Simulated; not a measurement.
Write the native input for the program that does the following.

```yaml
Task: relaxation of cell and atoms
Functional: PBEsol
Potentials_or_basis: built-in PAW
Cutoff: "420 eV (not typed: the program's choice for these potentials)"
k_mesh: 7 × 7 × 5
Occupations: fermi-dirac, width 0.05 eV
Spin: no spin polarisation
Target_pressure: 10 GPa
Target_pressure_GPa: 10
```

Crystal: Zn2SeS.

```
CELL_PARAMETERS angstrom
3.90929 0.00000 0.00000
0.00000 3.90929 0.00000
0.00000 0.00000 5.52212
ATOMIC_POSITIONS crystal
Se 0.00000 0.00000 0.50000
Zn 0.00000 0.50000 0.23694
Zn 0.50000 0.00000 0.76306
S 0.50000 0.50000 0.00000
```

The cell comes from a database or a generator and needn't be the stable form of this composition.

One way to write it, as run:

input.yaml

```yaml
crystal:
  lattice:
    - [3.90928706, 0.0, 0.0]
    - [0.0, 3.90928706, 0.0]
    - [0.0, 0.0, 5.52211514]
  atoms:
    - { symbol: Se, position: [0.0, 0.0, 0.5] }
    - { symbol: Zn, position: [0.0, 0.5, 0.23693637] }
    - { symbol: Zn, position: [0.5, 0.0, 0.76306363] }
    - { symbol: S, position: [0.5, 0.5, 0.0] }
hamiltonian:
  xc: pbesol
  pseudopotentials: { kind: paw }
kpoints:
  mp_grid: { grid: [7, 7, 5] }
scf:
  occupations: { method: fermi_dirac, width: 0.05 }
output:
  forces: true
  stress: true
  eigenvalues: true
relax:
  f_tol: 0.01
  max_steps: 40
  cell: { stress_tol: 0.05, p_target: 10.0 }
```

Potentials or basis: built-in PAW.

Command:

```sh
$ dft run input.yaml --threads 2 --pin off --max-ram 5632MiB --backend cpu --events-out ev --progress --plain --runs-dir out
```

It gave:

```
Relaxed volume                                         : 18.59 Å³/atom
Relaxed cell                                           : a = 3.748 Å, b = 3.748 Å, c = 5.293 Å, α = 90.00°, β = 90.00°, γ = 90.00°
Space group after relaxing (to 0.05 Å)                 : P-4m2 (No. 115)
Energy change on relaxing (the enthalpy is what falls) : +59.0 meV/atom
Ionic steps                                            : 5
Pressure after relaxing                                : 10.0 GPa
Band gap on the k mesh                                 : 1.96 eV, direct
```

Caveat: odd divisions of the mesh miss points on the zone boundary, where band edges often lie, so the gap on the mesh can be too wide; the plane-wave basis is chosen anew once the cell has moved, so the energies of steps on either side of that aren't comparable; the PAW data sets come from PBE, with cores solved anew for the run's functional, which leaves a small shift of forces and pressure.

Run time: 22 s on 2 threads of Arm Neoverse V1 (shared host), peak memory 0.38 GiB.
